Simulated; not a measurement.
**Band structure of CuO**

```yaml
crystal:
  lattice:
    - [2.34465, -1.71340, 0.00000]
    - [2.34465, 1.71340, 0.00000]
    - [-0.86055, 0.00000, 5.05944]
  atoms:
    - { symbol: Cu, position: [0.00320, 0.49680, 0.00000] }
    - { symbol: Cu, position: [0.49680, 0.00320, 0.50000] }
    - { symbol: O, position: [0.57140, 0.40560, 0.25370] }
    - { symbol: O, position: [0.40560, 0.57140, 0.75370] }
```

Atoms are numbered in the order listed.

The geometry is COD entry 9016057, unchecked; take it as a test cell.

The calculation used an electronic-structure code, DFT, PBE, all-electron LAPW, scalar-relativistic.

Settings: a Γ-centred 15×15×8 k mesh, Fermi–Dirac smearing of 0.03 eV, basis error target 0.5 meV/atom, no spin polarisation.

Points in fractions of the reciprocal vectors of this cell: Γ (0, 0, 0), C (-0.387, 0.387, 0), C2 (-0.613, -0.387, 0), Y2 (-0.5, -0.5, 0), M2 (-0.5, -0.5, 0.5), D (-0.634, -0.366, 0.5), D2 (-0.366, 0.366, 0.5), A (0, 0, 0.5). The path joins them by straight lines in the order Γ–C–C2–Y2–Γ–M2–D–D2–A; legs that retrace an earlier one aren't tabulated. Energies are in eV from the Fermi level.

Task: Is there a gap?

Result: none: bands cross the Fermi level, a metal.

Task: List the levels between -20 and 8 eV at the symmetry points.

Result: 
Γ: -19.96, -18.64, -8.18, -5.57, -5.21, -3.40, -3.33, -3.26, -3.07, -2.78, -2.70, -2.53, -2.33, -2.22, -2.14, -1.65, 0.20, 0.91, 1.66, 5.98
C: -18.79, -18.34, -7.07, -6.34, -6.12, -5.46, -4.78, -4.67, -2.65, -2.41, -2.35, -2.18, -2.07, -2.00, -1.41, -1.34, -1.29, 0.89, 4.82, 7.14, 7.63
C2: -18.79, -18.34, -7.07, -6.34, -6.12, -5.46, -4.78, -4.67, -2.65, -2.41, -2.35, -2.18, -2.07, -2.00, -1.41, -1.34, -1.29, 0.89, 4.82, 7.14, 7.63
Y2: -18.69, -18.34, -7.45, -6.14, -5.94, -5.47, -4.72, -3.90, -3.18, -2.63, -2.28, -2.26, -2.14, -2.13, -1.66, -1.23, -0.67, 1.06, 3.31, 6.99
M2: -18.52 (×2), -6.60 (×2), -5.66 (×2), -5.04 (×2), -2.71 (×2), -2.25 (×2), -1.67 (×2), -1.32 (×2), -0.41 (×2), 5.17 (×2)
D: -18.60 (×2), -6.33 (×2), -6.00 (×2), -5.04 (×2), -2.54 (×2), -2.32 (×2), -1.81 (×2), -1.50 (×2), -0.29 (×2), 5.81 (×2)
D2: -18.60 (×2), -6.33 (×2), -6.00 (×2), -5.04 (×2), -2.54 (×2), -2.32 (×2), -1.81 (×2), -1.50 (×2), -0.29 (×2), 5.81 (×2)
A: -19.37 (×2), -6.16 (×2), -5.14 (×2), -4.09 (×2), -2.76 (×2), -2.41 (×2), -2.24 (×2), -1.49 (×2), 0.24 (×2), 3.87 (×2)

Cost: the run behind this (4 atoms in its input) needed 16 min (wall time) on one thread of Arm Neoverse V1. Command: `dft run input.yaml --threads 1 --pin off --max-ram 3072MiB --backend cpu --events-out ev --progress --plain --runs-dir out`. The host was shared, and the program was a development build.
